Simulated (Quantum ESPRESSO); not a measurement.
A calculation with Quantum ESPRESSO 7.5 of HgSe (native input, structure typed inline):

File pw.in:

```
&CONTROL
  calculation = 'scf'
  prefix = 'pwscf'
  outdir = './tmp'
  pseudo_dir = './pseudo'
  tprnfor = .true.
  tstress = .true.
  disk_io = 'nowf'
/
&SYSTEM
  ibrav = 0
  nat = 2
  ntyp = 2
  ecutwfc = 60
  ecutrho = 440
  nbnd = 20
  occupations = 'smearing'
  smearing = 'fd'
  degauss = 0.00367493
/
&ELECTRONS
  conv_thr = 4d-10
  electron_maxstep = 120
  mixing_beta = 0.5
/
ATOMIC_SPECIES
Hg   200.5920 Hg_ONCV_PBE-1.0.oncvpsp.upf
Se    78.9710 Se_pbe_v1.uspp.F.UPF
CELL_PARAMETERS angstrom
   0.0000000000    2.9046120000    2.9046120000
   2.9046120000    0.0000000000    2.9046120000
   2.9046120000    2.9046120000    0.0000000000
ATOMIC_POSITIONS crystal
Hg     0.0000000000    0.0000000000    0.0000000000
Se     0.5000000000    0.5000000000    0.5000000000
K_POINTS automatic
8 8 8 0 0 0
```

Potentials or basis: SSSP 1.3 efficiency PBE.

Launch:

```console
$ OMP_NUM_THREADS=1 pw.x -in pw.in > pw.out
```

Measurements of this composition are mostly on another form, of space group No. 216.

Q: Write the same calculation in another form: ASE script, structure from a CIF.

A: As run:

Contents of run.py:

```python
import numpy as np
from ase.calculators.espresso import Espresso, EspressoProfile
import spglib
from ase import Atoms
from ase.io import read

atoms = read('HgSe.cif')
cell, pos, num = spglib.standardize_cell((atoms.cell[:], atoms.get_scaled_positions(), atoms.numbers), to_primitive=True, symprec=1e-4)
atoms = Atoms(numbers=num, cell=cell, scaled_positions=pos, pbc=True)

input_data = {
    'control': {'calculation': 'scf', 'prefix': 'pwscf', 'outdir': './tmp', 'tprnfor': True, 'tstress': True, 'disk_io': 'nowf'},
    'system': {'ecutwfc': 60.0, 'ecutrho': 440.0, 'nbnd': 20, 'occupations': 'smearing', 'smearing': 'fd', 'degauss': 0.00367493},
    'electrons': {'conv_thr': 4e-10, 'electron_maxstep': 120, 'mixing_beta': 0.5},
}
pseudopotentials = {'Se': 'Se_pbe_v1.uspp.F.UPF', 'Hg': 'Hg_ONCV_PBE-1.0.oncvpsp.upf'}
profile = EspressoProfile(command='pw.x', pseudo_dir='pseudo')
dft = Espresso(profile=profile, input_data=input_data, pseudopotentials=pseudopotentials, kpts=(8, 8, 8), koffset=(0, 0, 0))
atoms.calc = dft

print(f'energy {atoms.get_potential_energy():.8f} eV')
print('forces (eV/A)')
print(np.round(atoms.get_forces(), 6))
print('stress (eV/A^3, Voigt)')
print(np.round(atoms.get_stress(), 8))
print(f'Fermi level {dft.get_fermi_level():.4f} eV')
```

The input HgSe.cif:

```cif
data_HgSe
_cell_length_a 5.80922400
_cell_length_b 5.80922400
_cell_length_c 5.80922400
_cell_angle_alpha 90.00000000
_cell_angle_beta 90.00000000
_cell_angle_gamma 90.00000000
_space_group_name_H-M_alt 'Fm-3m'
_space_group_name_Hall '-F 4 2 3'
_space_group_IT_number 225
loop_
_space_group_symop_operation_xyz
'x,y,z'
'-x,-y,-z'
'-y,x,z'
'y,-x,-z'
'-x,-y,z'
'x,y,-z'
'y,-x,z'
'-y,x,-z'
'x,-y,-z'
'-x,y,z'
'-y,-x,-z'
'y,x,z'
'-x,y,-z'
'x,-y,z'
'y,x,-z'
'-y,-x,z'
'z,x,y'
'-z,-x,-y'
'z,-y,x'
'-z,y,-x'
'z,-x,-y'
'-z,x,y'
'z,y,-x'
'-z,-y,x'
'-z,x,-y'
'z,-x,y'
'-z,-y,-x'
'z,y,x'
'-z,-x,y'
'z,x,-y'
'-z,y,x'
'z,-y,-x'
'y,z,x'
'-y,-z,-x'
'x,z,-y'
'-x,-z,y'
'-y,z,-x'
'y,-z,x'
'-x,z,y'
'x,-z,-y'
'-y,-z,x'
'y,z,-x'
'-x,-z,-y'
'x,z,y'
'y,-z,-x'
'-y,z,x'
'x,-z,y'
'-x,z,-y'
'x,y+1/2,z+1/2'
'-x,-y+1/2,-z+1/2'
'-y,x+1/2,z+1/2'
'y,-x+1/2,-z+1/2'
'-x,-y+1/2,z+1/2'
'x,y+1/2,-z+1/2'
'y,-x+1/2,z+1/2'
'-y,x+1/2,-z+1/2'
'x,-y+1/2,-z+1/2'
'-x,y+1/2,z+1/2'
'-y,-x+1/2,-z+1/2'
[... 41 lines left out ...]
'-x+1/2,-y,z+1/2'
'x+1/2,y,-z+1/2'
'y+1/2,-x,z+1/2'
'-y+1/2,x,-z+1/2'
'x+1/2,-y,-z+1/2'
'-x+1/2,y,z+1/2'
'-y+1/2,-x,-z+1/2'
'y+1/2,x,z+1/2'
'-x+1/2,y,-z+1/2'
'x+1/2,-y,z+1/2'
'y+1/2,x,-z+1/2'
'-y+1/2,-x,z+1/2'
'z+1/2,x,y+1/2'
'-z+1/2,-x,-y+1/2'
'z+1/2,-y,x+1/2'
'-z+1/2,y,-x+1/2'
'z+1/2,-x,-y+1/2'
'-z+1/2,x,y+1/2'
'z+1/2,y,-x+1/2'
'-z+1/2,-y,x+1/2'
'-z+1/2,x,-y+1/2'
'z+1/2,-x,y+1/2'
'-z+1/2,-y,-x+1/2'
'z+1/2,y,x+1/2'
'-z+1/2,-x,y+1/2'
'z+1/2,x,-y+1/2'
'-z+1/2,y,x+1/2'
'z+1/2,-y,-x+1/2'
'y+1/2,z,x+1/2'
'-y+1/2,-z,-x+1/2'
'x+1/2,z,-y+1/2'
'-x+1/2,-z,y+1/2'
'-y+1/2,z,-x+1/2'
'y+1/2,-z,x+1/2'
'-x+1/2,z,y+1/2'
'x+1/2,-z,-y+1/2'
'-y+1/2,-z,x+1/2'
'y+1/2,z,-x+1/2'
'-x+1/2,-z,-y+1/2'
'x+1/2,z,y+1/2'
'y+1/2,-z,-x+1/2'
'-y+1/2,z,x+1/2'
'x+1/2,-z,y+1/2'
'-x+1/2,z,-y+1/2'
'x+1/2,y+1/2,z'
'-x+1/2,-y+1/2,-z'
'-y+1/2,x+1/2,z'
'y+1/2,-x+1/2,-z'
'-x+1/2,-y+1/2,z'
'x+1/2,y+1/2,-z'
'y+1/2,-x+1/2,z'
'-y+1/2,x+1/2,-z'
'x+1/2,-y+1/2,-z'
'-x+1/2,y+1/2,z'
'-y+1/2,-x+1/2,-z'
'y+1/2,x+1/2,z'
'-x+1/2,y+1/2,-z'
'x+1/2,-y+1/2,z'
'y+1/2,x+1/2,-z'
'-y+1/2,-x+1/2,z'
'z+1/2,x+1/2,y'
'-z+1/2,-x+1/2,-y'
'z+1/2,-y+1/2,x'
'-z+1/2,y+1/2,-x'
'z+1/2,-x+1/2,-y'
'-z+1/2,x+1/2,y'
'z+1/2,y+1/2,-x'
'-z+1/2,-y+1/2,x'
'-z+1/2,x+1/2,-y'
'z+1/2,-x+1/2,y'
'-z+1/2,-y+1/2,-x'
'z+1/2,y+1/2,x'
'-z+1/2,-x+1/2,y'
'z+1/2,x+1/2,-y'
'-z+1/2,y+1/2,x'
'z+1/2,-y+1/2,-x'
'y+1/2,z+1/2,x'
'-y+1/2,-z+1/2,-x'
'x+1/2,z+1/2,-y'
'-x+1/2,-z+1/2,y'
'-y+1/2,z+1/2,-x'
'y+1/2,-z+1/2,x'
'-x+1/2,z+1/2,y'
'x+1/2,-z+1/2,-y'
'-y+1/2,-z+1/2,x'
'y+1/2,z+1/2,-x'
'-x+1/2,-z+1/2,-y'
'x+1/2,z+1/2,y'
'y+1/2,-z+1/2,-x'
'-y+1/2,z+1/2,x'
'x+1/2,-z+1/2,y'
'-x+1/2,z+1/2,-y'
loop_
_atom_site_label
_atom_site_type_symbol
_atom_site_symmetry_multiplicity
_atom_site_Wyckoff_symbol
_atom_site_fract_x
_atom_site_fract_y
_atom_site_fract_z
_atom_site_occupancy
Hg1 Hg 4 a 0.0000000000 0.0000000000 0.0000000000 1
Se1 Se 4 b 0.5000000000 0.0000000000 0.0000000000 1
```

Potentials or basis: SSSP 1.3 efficiency PBE.

The run is started by

```console
$ OMP_NUM_THREADS=1 python run.py
```

Both were run:

|  | native input, structure typed inline | ASE script, structure from a CIF |
| --- | --- | --- |
| Pressure | -0.6 GPa | -0.6 GPa |
| Band gap on the k mesh | none (metal or under the smearing width) | none (metal or under the smearing width) |

Keys that steer only the numerical path or the files written may differ.

Timing: of two timed runs behind this (PBE single point; inputs of 2 atoms), the shorter took 59 s of wall time and the longer 62 s, on one thread of Intel Xeon Platinum 8259CL (Skylake/Cascade Lake). The hosts were shared with other jobs, which can slow a run.
